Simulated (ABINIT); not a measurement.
# Nb (Im-3m) in ABINIT: notebook

The runs below take Nb through equation of state, band structure, with BP86+D3, SOGGA, LDA, RPBE.

All numbers are computed with ABINIT 10.8.3 (patched build); they aren't measurements. Logs are shortened: lines on timing, memory, paths and dates and some standing lists are left out, and cuts for length are marked. The log counts tension as positive stress, the text compression.

**The experiment to reproduce.**

From “Pressure effects on the electronic structure and superconductivity of (TaNb)0.67(HfZrTi)0.33 high entropy alloy”, 2019, arxiv:1910.08312, for a bulk crystal of Nb: bulk modulus 169 GPa.

The runs below are set against these values where they give the same quantity.

**1. The structure**

It takes space group Im-3m (No. 229, cubic). The conventional cell has a = 3.328 Å, b = 3.328 Å, c = 3.328 Å, α = 90.00°, β = 90.00°, γ = 90.00°. Nb (site symmetry m-3m) has 8 Nb at 2.88 Å as nearest neighbours.

**2. Equation of state, BP86+D3**

run.abi reads:

```
# Datasets: one volume each
ndtset 7
getwfk -1
scalecart1 3*0.9795861087
scalecart2 3*0.9864848297
scalecart3 3*0.9932883884
scalecart4 3*1.0000000000
scalecart5 3*1.0066227096
scalecart6 3*1.0131594038
scalecart7 3*1.0196128224

# Pseudopotentials
pp_dirpath "./"
pseudos "Nb.GGA_PBE-JTH.xml"

# Structure
acell 3*1.0 Angstrom
rprim
    -1.6639500000     1.6639500000     1.6639500000
     1.6639500000    -1.6639500000     1.6639500000
     1.6639500000     1.6639500000    -1.6639500000
ntypat 1
znucl 41
natom 1
typat 1
xred
     0.0000000000     0.0000000000     0.0000000000

# Plane-wave basis
ecut 16.0
pawecutdg 32.0

# k points
kptopt 1
ngkpt 11 11 11
nshiftk 1
shiftk 0.0 0.0 0.0

# Exchange and correlation
ixc -106132
vdw_xc 6

# Bands and occupations
nband 11
occopt 3
tsmear 0.05 eV

# SCF cycle
nstep 100
tolvrs 1.0e-9

# Output
iomode 3
prtwf 1
prtden 0
prteig 0
prtebands 0
```

Potentials or basis: JTH PAW PBE v2.0.

Started as:

```bash
> abinit run.abi > log 2>&1
```

run.abo:

```text
.Version 10.8.3 of ABINIT
 DATASET    1 : space group Im -3 m (#229); Bravais cI (body-center cubic)
================================================================================
 Values of the parameters that define the memory need for DATASET  1.
     intxc =       0    ionmov =       0      iscf =      17    lmnmax =      18
     lnmax =       6     mgfft =      20  mpssoang =       3    mqgrid =    3001
     natom =       1  nloc_mem =       2    nspden =       1   nspinor =       1
    nsppol =       1      nsym =      48    n1xccc =       1    ntypat =       1
    occopt =       3   xclevel =       2
       mpw =         370          nfft =        8000          nkpt =          56
 PAW method is used; the additional fine FFT grid is defined by:
   mgfftf=        30    nfftf =     27000
================================================================================
================================================================================
[... 71 lines left out ...]
 DATASET    7 : space group Im -3 m (#229); Bravais cI (body-center cubic)
================================================================================
 Values of the parameters that define the memory need for DATASET  7.
     intxc =       0    ionmov =       0      iscf =      17    lmnmax =      18
     lnmax =       6     mgfft =      20  mpssoang =       3    mqgrid =    3001
     natom =       1  nloc_mem =       2    nspden =       1   nspinor =       1
    nsppol =       1      nsym =      48    n1xccc =       1    ntypat =       1
    occopt =       3   xclevel =       2
       mpw =         414          nfft =        8000          nkpt =          56
 PAW method is used; the additional fine FFT grid is defined by:
   mgfftf=        30    nfftf =     27000
================================================================================
================================================================================

--------------------------------------------------------------------------------
------------- Echo of variables that govern the present computation ------------
--------------------------------------------------------------------------------
 -outvars: echo values of preprocessed input variables --------
            acell      1.8897261259E+00  1.8897261259E+00  1.8897261259E+00 Bohr
              amu      9.29063800E+01
             ecut      1.60000000E+01 Hartree
           getwfk          -1
                       outvar_i_n : Printing only first  50 k-points.
              ixc     -106132
           jdtset        1    2    3    4    5    6    7
                       outvar_i_n : Printing only first  50 k-points.
         kptrlatt       11    0    0      0   11    0      0    0   11
          kptrlen1     5.86860757E+01
          kptrlen2     5.90993716E+01
          kptrlen3     5.95069663E+01
          kptrlen4     5.99090526E+01
          kptrlen5     6.03058129E+01
          kptrlen6     6.06974200E+01
          kptrlen7     6.10840382E+01
            natom           1
            nband          11
           ndtset           7
            ngfft          20      20      20
          ngfftdg          30      30      30
             nkpt          56
            nstep         100
             nsym          48
           ntypat           1
                       prtocc : prtvol=0, do not print more k-points.
           occopt           3
        pawecutdg      3.20000000E+01 Hartree
         pawxcdev           0
           prtden           0
        prtebands           0
           prteig           0
            rprim1    -1.6299823056E+00  1.6299823056E+00  1.6299823056E+00
                       1.6299823056E+00 -1.6299823056E+00  1.6299823056E+00
                       1.6299823056E+00  1.6299823056E+00 -1.6299823056E+00
            rprim2    -1.6414614324E+00  1.6414614324E+00  1.6414614324E+00
                       1.6414614324E+00 -1.6414614324E+00  1.6414614324E+00
                       1.6414614324E+00  1.6414614324E+00 -1.6414614324E+00
            rprim3    -1.6527822139E+00  1.6527822139E+00  1.6527822139E+00
                       1.6527822139E+00 -1.6527822139E+00  1.6527822139E+00
                       1.6527822139E+00  1.6527822139E+00 -1.6527822139E+00
            rprim4    -1.6639500000E+00  1.6639500000E+00  1.6639500000E+00
                       1.6639500000E+00 -1.6639500000E+00  1.6639500000E+00
                       1.6639500000E+00  1.6639500000E+00 -1.6639500000E+00
            rprim5    -1.6749698576E+00  1.6749698576E+00  1.6749698576E+00
                       1.6749698576E+00 -1.6749698576E+00  1.6749698576E+00
                       1.6749698576E+00  1.6749698576E+00 -1.6749698576E+00
            rprim6    -1.6858465900E+00  1.6858465900E+00  1.6858465900E+00
                       1.6858465900E+00 -1.6858465900E+00  1.6858465900E+00
                       1.6858465900E+00  1.6858465900E+00 -1.6858465900E+00
            rprim7    -1.6965847558E+00  1.6965847558E+00  1.6965847558E+00
                       1.6965847558E+00 -1.6965847558E+00  1.6965847558E+00
                       1.6965847558E+00  1.6965847558E+00 -1.6965847558E+00
          spgroup         229
           tolvrs      1.00000000E-09
           tsmear      1.83746611E-03 Hartree
            typat      1
           useylm           1
           vdw_xc           6
                       outvars : Printing only first  50 k-points.
            znucl       41.00000

================================================================================

 chkinp: Checking input parameters for consistency, jdtset=   1.

 chkinp: Checking input parameters for consistency, jdtset=   2.

 chkinp: Checking input parameters for consistency, jdtset=   3.

 chkinp: Checking input parameters for consistency, jdtset=   4.
[... 27 lines left out ...]
 getcut: wavevector=  0.0000  0.0000  0.0000  ngfft=  20  20  20
         ecut(hartree)=     16.000   => boxcut(ratio)=   2.08711

 Fine grid specifications (used for densities):

 getcut: wavevector=  0.0000  0.0000  0.0000  ngfft=  30  30  30
         ecut(hartree)=     32.000   => boxcut(ratio)=   2.20820

 getcut : COMMENT -
  Note that boxcut > 2.2 ; recall that boxcut=Gcut(box)/Gcut(sphere) = 2
  is sufficient for exact treatment of convolution.
  Such a large boxcut is a waste : you could raise ecut
  e.g. ecut=   39.009241 Hartrees makes boxcut=2

--- Pseudopotential description ------------------------------------------------
- pspini: atom type   1  psp file is ./Nb.GGA_PBE-JTH.xml
 Pseudopotential format is: paw10
 basis_size (lnmax)=  6 (lmn_size= 18), orbitals=   0   0   1   1   2   2
 Spheres core radius: rc_sph= 2.22094190
 Shapefunction is BESSEL type: shapef(r,l)=aa(1,l)*jl(q(1,l)*r)+aa(2,l)*jl(q(2,l)*r)
 Radius for shape functions =  1.90969629
 Compensation charge density is not taken into account in XC energy/potential

   2.03574856E+02                                ecore*ucvol(ha*bohr**3)
--------------------------------------------------------------------------------

[... 7 lines left out ...]

     iter   Etot(hartree)      deltaE(h)  residm     nres2
 ETOT  1  -57.522212633508    -5.752E+01 9.854E-01 3.893E+00
 ETOT  2  -57.594808503032    -7.260E-02 6.860E-02 3.603E-01
 ETOT  3  -57.594670530552     1.380E-04 2.608E-03 6.622E-02
 ETOT  4  -57.594746014110    -7.548E-05 9.884E-04 2.776E-04
 ETOT  5  -57.594747336649    -1.323E-06 6.347E-04 5.972E-05
 ETOT  6  -57.594747057971     2.787E-07 1.854E-04 3.263E-06
 ETOT  7  -57.594747071459    -1.349E-08 4.205E-04 1.867E-07
 ETOT  8  -57.594747071738    -2.794E-10 5.798E-05 1.843E-09
 ETOT  9  -57.594747071748    -9.486E-12 2.020E-04 2.167E-10
[... 1142 lines left out ...]
 Cartesian components of stress tensor (hartree/bohr^3)
  sigma(1 1)=  7.61988926E-04  sigma(3 2)=  0.00000000E+00
  sigma(2 2)=  7.61988926E-04  sigma(3 1)=  0.00000000E+00
  sigma(3 3)=  7.61988926E-04  sigma(2 1)=  0.00000000E+00

-Cartesian components of stress tensor (GPa)         [Pressure= -2.2418E+01 GPa]
- sigma(1 1)=  2.24184882E+01  sigma(3 2)=  0.00000000E+00
- sigma(2 2)=  2.24184882E+01  sigma(3 1)=  0.00000000E+00
- sigma(3 3)=  2.24184882E+01  sigma(2 1)=  0.00000000E+00

== END DATASET(S) ==============================================================
================================================================================

 -outvars: echo values of variables after computation  --------
            acell      1.8897261259E+00  1.8897261259E+00  1.8897261259E+00 Bohr
           etotal1    -5.7594747072E+01
           etotal2    -5.7594097159E+01
           etotal3    -5.7593173537E+01
           etotal4    -5.7592002112E+01
           etotal5    -5.7590609323E+01
           etotal6    -5.7589012331E+01
           etotal7    -5.7587239878E+01
            fcart1    -0.0000000000E+00 -0.0000000000E+00 -0.0000000000E+00
            fcart2    -0.0000000000E+00 -0.0000000000E+00 -0.0000000000E+00
            fcart3    -0.0000000000E+00 -0.0000000000E+00 -0.0000000000E+00
            fcart4    -0.0000000000E+00 -0.0000000000E+00 -0.0000000000E+00
            fcart5    -0.0000000000E+00 -0.0000000000E+00 -0.0000000000E+00
            fcart6    -0.0000000000E+00 -0.0000000000E+00 -0.0000000000E+00
            fcart7    -0.0000000000E+00 -0.0000000000E+00 -0.0000000000E+00
            rprim1    -1.6299823056E+00  1.6299823056E+00  1.6299823056E+00
                       1.6299823056E+00 -1.6299823056E+00  1.6299823056E+00
                       1.6299823056E+00  1.6299823056E+00 -1.6299823056E+00
            rprim2    -1.6414614324E+00  1.6414614324E+00  1.6414614324E+00
                       1.6414614324E+00 -1.6414614324E+00  1.6414614324E+00
                       1.6414614324E+00  1.6414614324E+00 -1.6414614324E+00
            rprim3    -1.6527822139E+00  1.6527822139E+00  1.6527822139E+00
                       1.6527822139E+00 -1.6527822139E+00  1.6527822139E+00
[... 9 lines left out ...]
                       1.6858465900E+00  1.6858465900E+00 -1.6858465900E+00
            rprim7    -1.6965847558E+00  1.6965847558E+00  1.6965847558E+00
                       1.6965847558E+00 -1.6965847558E+00  1.6965847558E+00
                       1.6965847558E+00  1.6965847558E+00 -1.6965847558E+00
           strten1     2.2186978175E-04  2.2186978175E-04  2.2186978175E-04
                       0.0000000000E+00  0.0000000000E+00  0.0000000000E+00
           strten2     3.3630981732E-04  3.3630981732E-04  3.3630981732E-04
                       0.0000000000E+00  0.0000000000E+00  0.0000000000E+00
           strten3     4.3999535491E-04  4.3999535491E-04  4.3999535491E-04
                       0.0000000000E+00  0.0000000000E+00  0.0000000000E+00
           strten4     5.3371166053E-04  5.3371166053E-04  5.3371166053E-04
                       0.0000000000E+00  0.0000000000E+00  0.0000000000E+00
           strten5     6.1817914877E-04  6.1817914877E-04  6.1817914877E-04
                       0.0000000000E+00  0.0000000000E+00  0.0000000000E+00
           strten6     6.9419935460E-04  6.9419935460E-04  6.9419935460E-04
                       0.0000000000E+00  0.0000000000E+00  0.0000000000E+00
           strten7     7.6198892631E-04  7.6198892631E-04  7.6198892631E-04
                       0.0000000000E+00  0.0000000000E+00  0.0000000000E+00
 Calculation completed.
```

Wall time 55 s (1 thread of Intel Xeon Platinum 8259CL at 2.50GHz (Skylake/Cascade Lake), shared host); peak memory 0.13 GiB.

What came out:

* Equilibrium volume: 16.76 Å³/atom (rough: see the caveat)
* Bulk modulus: 193 GPa (rough)

Energy against volume, from the lowest point:
```csv
volume (Å³/atom),energy (meV/atom)
17.322,0.00
17.691,17.69
18.060,42.82
18.428,74.69
18.797,112.59
19.165,156.05
19.534,204.28
```

Caveat: pressures at fixed basis lie under the slope of the energies; the minimum lies near or beyond the end of the volumes run; the PAW data sets were made with another functional, which shifts forces and pressure a little.

(Continued in part 2 of 2.)
